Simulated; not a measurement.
CsAuC$_{2}$: what symmetry allows forces and stress to be

```
Cs C Au
1.0
     4.59095    0.00000    0.00000
     0.00000    4.59095    0.00000
     0.00000    0.00000    5.39570
Cs C Au
1 2 1
Direct
  0.50000 0.50000 0.50000
  0.00000 0.00000 0.63508
  0.00000 0.00000 0.36492
  0.00000 0.00000 0.00000
```

Theory: DFT PBEsol, scalar-relativistic, plane waves, PAW.

Settings: cutoff 420 eV, Γ-centred mesh 6×6×6 on the computed 4-atom cell, Gaussian smearing of 0.02 eV; no spin polarisation.

This distorted cell has space group P4/mmm, with 16 operations.

Without a calculation: in which directions can each atom feel a force?

A force must be left unchanged by every operation that keeps its atom in place, so it lies in the space that those operations leave fixed. Atoms that the group maps onto each other feel forces of one size.
| atom | site symmetry | operations at the site | equivalent to atom | allowed force (Cartesian) |
| --- | --- | --- | --- | --- |
| Cs1 | 4/mmm | 16 | 1 | none |
| C2 | 4mm | 8 | 2 | along (0.00, 0.00, 1.00) |
| C3 | 4mm | 8 | 2 | along (0.00, 0.00, 1.00) |
| Au4 | 4/mmm | 16 | 4 | none |

That leaves 1 independent force component of 12. A relaxation in this cell that keeps the symmetry moves the atoms in these directions alone.

And the stress tensor?

It must be invariant under the point group, which leaves 2 independent components: yz, xz, xy vanish; xx = yy.

Do the computed values obey this?

Yes. Forces (eV/Å):
```
Cs1  0.000  0.000  0.000
C2   0.000  0.000 -8.839
C3   0.000  0.000  8.839
Au4  0.000  0.000  0.000
```

Stress (GPa, compression positive, xx yy zz yz xz xy): 1.51 1.51 -22.13 0.00 0.00 0.00. The program imposes the same operations on density, forces and stress, so this confirms the analysis and is no independent test of the calculation.

Spin–orbit coupling is left out, which can shift energies with elements as heavy as these.

Timing: the PBEsol single point behind this (4 atoms in its input) took 13 s of wall time on one thread (processor not recorded). Launch command: `dft run input.yaml --threads 1 --pin off --max-ram 1331MiB --backend cpu --events-out ev --progress --plain --runs-dir out`. The program was a development build.
